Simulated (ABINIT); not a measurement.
An input for ABINIT 10.8.3 (patched build) (Ti2CN):

run.abi

```
ndtset 2

pp_dirpath "./"
pseudos "Ti.GGA_PBE-JTH.xml, N.GGA_PBE-JTH.xml, C.GGA_PBE-JTH.xml"

acell 9.9299676497 9.9299676497 9.9299676497
rprim
     0.2880507722     0.1663061909     0.9430636264
    -0.2880507722     0.1663061909     0.9430636264
     0.0000000000    -0.3326123818     0.9430636264
ntypat 3
znucl 22 7 6
natom 4
typat 1 1 2 3
xred
   0.2507665800   0.2507665800   0.2507665800
   0.7492334200   0.7492334200   0.7492334200
            1/2            1/2            1/2
            0.0            0.0            0.0

ecut 22.0
pawecutdg 44.0

ixc -116133

nstep 60

iomode 3
prteig 0
prtebands 0
prtwf 0

kptopt1 1
ngkpt1 7 7 7
nshiftk1 1
shiftk1 0.0 0.0 0.0
nband1 21
occopt1 3
tsmear1 0.00183747
tolvrs1 1.0e-10
prtden1 1

positron2 1
ixcpositron2 31
kptopt2 0
nkpt2 1
kpt2 0.0 0.0 0.0
nband2 1
occopt2 2
occ2 1.0
posocc2 1.0
toldfe2 1.0e-7
nline2 10
nnsclo2 2
optforces2 0
optstress2 0
prtden2 0
```

Potentials or basis: JTH PAW PBE v2.0.

The run is started by

```bash
$ abinit run.abi > log 2>&1
```

Q: Does this run start?

A: The run stopped without a result. It printed:

run.abo:

```text
.Version 10.8.3 of ABINIT
 DATASET    1 : space group R-3 m (#166); Bravais hR (rhombohedral)
================================================================================
 Values of the parameters that define the memory need for DATASET  1.
     intxc =       0    ionmov =       0      iscf =      17    lmnmax =      18
     lnmax =       6     mgfft =      45  mpssoang =       3    mqgrid =    3001
     natom =       4  nloc_mem =       2    nspden =       1   nspinor =       1
    nsppol =       1      nsym =      12    n1xccc =       1    ntypat =       3
    occopt =       3   xclevel =       2
       mpw =        1324          nfft =       91125          nkpt =          44
[... 384 lines left out ...]

--- !BeginCycle
iteration_state: {dtset: 2, }
solver: {iscf: 17, nstep: 60, nline: 10, wfoptalg: 10, }
tolerances: {toldfe: 1.00E-07, }
...

     iter   Etot(hartree)      deltaE(h)  residm     nres2

--- !ERROR
message: |
    Cannot find file: runi_DS2_DEN
...
```

Timing: the ABINIT run behind this (4 atoms in its input) lasted 2.7 min of wall time on one thread of Arm Neoverse V1. The host was shared with other jobs.
